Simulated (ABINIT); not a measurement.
Write the native input for ABINIT 10.8.3 (patched build) that does the following.

| Item | Value |
| --- | --- |
| Task | single point |
| Functional | PBEsol |
| Potentials or basis | JTH PAW PBE v2.0 |
| Cutoff | 544 eV |
| k mesh | 6 × 6 × 6 |
| Occupations | fermi-dirac, width 0.05 eV |
| Spin | no spin polarisation |
| Fine-grid cutoff | 1088.46 eV |
| Exchange and correlation inside the PAW spheres | full angular mesh (pawxcdev 0, this build's default; the released program takes 1) |

The system is SnS.

```xyz
4
Lattice="2.0740 -5.7400 0.0000 2.0740 5.7400 0.0000 0.0000 0.0000 4.1770" Properties=species:S:1:pos:R:3 pbc="T T T"
Sn    2.0740    4.3624    3.1327
Sn    2.0740   -4.3624    1.0442
S     2.0740    1.7335    3.1327
S     2.0740   -1.7335    1.0442
```

Measurements of this composition are mostly on another form, of space group No. 62.

One way to write it, as run:

run.abi

```
# Pseudopotentials
pp_dirpath "./"
pseudos "Sn.GGA_PBE-JTH.xml, S.GGA_PBE-JTH.xml"

# Structure
acell 3*1.0
rprim
     3.9192919825   -10.8470279554     0.0000000000
     3.9192919825    10.8470279554     0.0000000000
     0.0000000000     0.0000000000     7.8933860226
ntypat 2
znucl 50 16
natom 4
typat 1 1 2 2
xcart
     2.0740000000     4.3624000000     3.1327500000
     2.0740000000    -4.3624000000     1.0442500000
     2.0740000000     1.7334800000     3.1327500000
     2.0740000000    -1.7334800000     1.0442500000 Angstrom
chkprim 0
chksymtnons 0
tolsym 1.0e-6

# Plane-wave basis
ecut 20.0
pawecutdg 40.0

# k points
kptopt 1
ngkpt 6 6 6
nshiftk 1
shiftk 0.0 0.0 0.0

# Exchange and correlation
ixc -116133

# Bands and occupations
nband 24
occopt 3
tsmear 0.00183747

# SCF cycle
nstep 100
tolvrs 1.0e-9

# Output
iomode 3
prtwf 0
prtden 0
prteig 0
prtebands 0
enunit 1
```

Potentials or basis: JTH PAW PBE v2.0.

The run is started by

```bash
$ abinit run.abi > log 2>&1
```

It gave:

```json
{"Largest force": "0.478 eV/Å", "Band gap on the k mesh": "0.59 eV, indirect (least direct gap 0.65 eV)", "Valence electrons inside the program's atomic spheres": "Sn 11.76; S 3.50"}
```

Caveat: the PAW data sets were made with another functional, which shifts forces and pressure a little; spin-orbit coupling is left out, which moves the levels of the heavy elements; the cell was measured hot, at 905 K.

Wall time 2.4 min on 1 thread of Arm Neoverse V1, on a shared host, peak memory 0.24 GiB.
